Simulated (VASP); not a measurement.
TaRu:

```xyz
2
Lattice="3.1870 0.0000 0.0000 0.0000 3.1870 0.0000 0.0000 0.0000 3.1870" Properties=species:S:1:pos:R:3 pbc="T T T"
Ta    1.5935    1.5935    1.5935
Ru    0.0000    0.0000    0.0000
```

| Quantity | Value |
| --- | --- |
| Program | VASP 6.6.1 |
| Task | relaxation of cell and atoms |
| Functional | PBEsol |
| Potentials or basis | VASP PAW PBE potentials, release 64 (Ta_pv, Ru_pv) |
| Cutoff | 600 eV |
| k mesh | 6 × 6 × 6 |
| Occupations | gaussian, width 0.1 eV |
| Spin | no spin polarisation |

At the start: pressure -11.0 GPa; volume 16.19 Å³/atom.

Problem. How do energy, volume and symmetry change on relaxing?

Solution. Over 4 steps the energy falls by 24.8 meV/atom and the volume is 15.50 Å³/atom (-4.3 %); space group Pm-3m (No. 221, to 0.05 Å).

Step by step:
```csv
step,energy change (eV),largest force (eV/Å),pressure (GPa),volume (Å³)
1,0.0000,0.0000,-10.97,32.37
2,0.3823,0.0000,43.68,27.45
3,-0.0494,0.0000,-0.59,31.05
4,-0.0495,0.0000,-0.09,30.99
```

Final structure:
```
Ta Ru
1.0
     3.14111    0.00000    0.00000
     0.00000    3.14111    0.00000
     0.00000    0.00000    3.14111
Ta Ru
1 1
Cartesian
  1.5706 1.5706 1.5706
  0.0000 0.0000 0.0000
```

Caveat: the PAW data sets were made with another functional, which shifts forces and pressure a little.

Timing: the PBEsol cell relaxation behind this (2 atoms in its input) took 21 s of wall time on one MPI rank of AMD EPYC 9R45 (Zen 5). The command was `mpirun -np 1 vasp_std > vasp.out`. The host was shared with other jobs, which can slow a run.
